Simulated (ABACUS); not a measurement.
# SbPt under changes of volume

One of the cells (20.103 Å³/atom); the others are scaled copies at fixed shape and fractional positions:

```
CELL_PARAMETERS angstrom
4.12000 0.00000 0.00000
-2.06000 3.56802 0.00000
0.00000 0.00000 5.47000
ATOMIC_POSITIONS crystal
Pt 0.00000 0.00000 0.50000
Pt 0.00000 0.00000 0.00000
Sb 0.66667 0.33333 0.75000
Sb 0.33333 0.66667 0.25000
```

```yaml
Program: ABACUS 3.10.1
Functional: PBE
Potentials_or_basis: PseudoDojo NC SR 0.4.1 PBE standard
Cutoff: 1143 eV
Density_cutoff: 4572 eV
Basis: plane waves
k_mesh: 8 × 8 × 5
Occupations: fermi-dirac, width 0.05 eV
Spin: no spin polarisation
```

| volume (Å³/atom) | energy over the lowest point (meV/atom) | pressure (GPa) |
| --- | --- | --- |
| 18.896 | ? | ? |
| 19.299 | 107.65 | 17.3 |
| 19.701 | 69.49 | 13.3 |
| 20.103 | 40.66 | 9.8 |
| 20.505 | 20.01 | 6.7 |
| 20.907 | 6.68 | 3.9 |
| 21.309 | 0.00 | 1.3 |

Task: What does the run at 18.896 Å³/atom give?

Result: Energy over the lowest point 156.46 meV/atom; pressure 21.9 GPa.

Worked out: A Birch-Murnaghan fit of order 3 (a polynomial in V^(-2/3)) to the other rows has its minimum at 21.57 Å³/atom, just outside them, with B0 = V·E''(V) = 116 GPa and B' = 5.1 at fixed shape and positions, which overstates the stiffness. It gives 156.26 meV/atom at 18.896 Å³/atom, against the run's 156.46, and -dE/dV = 21.6 GPa, against 21.9.

Energies are extrapolated to zero smearing.

Timing: 7 timed runs behind this (PBE equation of state; inputs of 4 atoms) took 28 to 30 s of wall time each (median 29 s), on 4 MPI ranks of Intel Xeon 6975P-C (Granite Rapids). Launch command: `OMP_NUM_THREADS=1 mpirun -np 4 abacus > log`. The hosts were shared, so the times are rough.
